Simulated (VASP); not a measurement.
# CdSe: how does this run end? (vacuum levels of a slab or layer)

CdSe, slab, 8 atoms in the cell. PBE; PAW potentials Cd, Se (PBE set).

INCAR:
```
SYSTEM = CdSe
PREC = Accurate
ENCUT = 360
EDIFF = 1E-6
ISMEAR = 0
SIGMA = 0.1
LREAL = .False.
LASPH = .True.
ALGO = Normal
NELM = 150
LWAVE = .False.
LCHARG = .False.
GGA = PE
KPAR = 4
LVHAR = .True.
LVACPOTAV = .True.
LDIPOL = .True.
IDIPOL = 3
DIPOL = 0.5 0.5 0.5
AMIN = 0.01
```

KPOINTS:
```
Automatic mesh
0
Gamma
  6 6 1
  0 0 0
```

POSCAR:
```
CdSe
1.0
    4.3808396249      0.0000000000      0.0000000000
   -2.1904198125      3.7939184051      0.0000000000
    0.0000000000      0.0000000000     14.6174626315
Cd Se
4 4
Direct
    0.6666666700      0.3333333300      0.1634522941
    0.3333333300      0.6666666700      0.4080958665
    0.6666666700      0.3333333300      0.6527394387
    0.3333333300      0.6666666700      0.8973830111
    0.6666666700      0.3333333300      0.3472605613
    0.3333333300      0.6666666700      0.1026169889
    0.6666666700      0.3333333300      0.8365477059
    0.3333333300      0.6666666700      0.5919041335
```

Commands:
```
cat potpaw_PBE.64/Cd/POTCAR potpaw_PBE.64/Se/POTCAR > POTCAR
mpirun -np 4 vasp_std > vasp.out
```

## Answer

The run ends normally, but its results are wrong: energy lower by 166.6 meV/atom; forces off by up to 1.464 eV/Å; face levels off by up to 1.300 eV.

Cause: vacuum far too thin for the dipole correction.

What mends it: Vacuum (Å): 3 becomes 15.

The working inputs serve as the yardstick here. Their own meshes and cutoffs needn't be converged.

Time and hardware: 3 timed runs behind this took 12 s to 24 min of wall time each, on 4 MPI ranks of Intel Xeon 6975P-C (Granite Rapids). For example: PBE relaxation, 24 min. The hosts were shared with other jobs.
